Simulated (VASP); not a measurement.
Al2O3, 10 atoms in the cell. It takes space group R-3 (No. 148, trigonal). Conventional cell: a = 4.798 Å, b = 4.798 Å, c = 13.388 Å, α = 90.00°, β = 90.00°, γ = 120.00°. Al (site symmetry 3) is surrounded by 6 O at 1.83 to 2.00 Å. Around Al (site symmetry -3) lie 6 O at 1.92 Å. Al (site symmetry -3) is surrounded by 6 O at 1.91 Å. O (site symmetry 1) is surrounded by 4 Al at 1.83 to 2.00 Å. Measurements of this composition are mostly on another form, of space group No. 167.

| Property | Result |
| --- | --- |
| Program | VASP 6.6.1 |
| Task | band structure |
| Functional | TPSS |
| Potentials or basis | VASP PAW PBE potentials, release 64 (Al, O) |
| Cutoff | 520 eV |
| k mesh | 5 × 5 × 5 |
| Occupations | fermi-dirac, width 0.05 eV |
| Spin | no spin polarisation |
| Further INCAR settings | ALGO = Normal; EDIFF = 1e-06 |

Potentials or basis: VASP PAW PBE potentials, release 64 (Al, O).

Run with:

```bash
$ cat potpaw_PBE.64/Al/POTCAR potpaw_PBE.64/O/POTCAR > POTCAR
$ mpirun -np 1 vasp_std > vasp.out
```

Hardware: 1 thread of Intel(R) Xeon(R) Platinum 8375C CPU @ 2.90GHz (Ice Lake), on a shared host.

Q: Estimate the wall time of this run.

A: Run time: 14 min on 1 thread of Intel(R) Xeon(R) Platinum 8375C CPU @ 2.90GHz (Ice Lake), on a shared host, peak memory 0.29 GiB. Counts: scf iterations 56, k points 23.
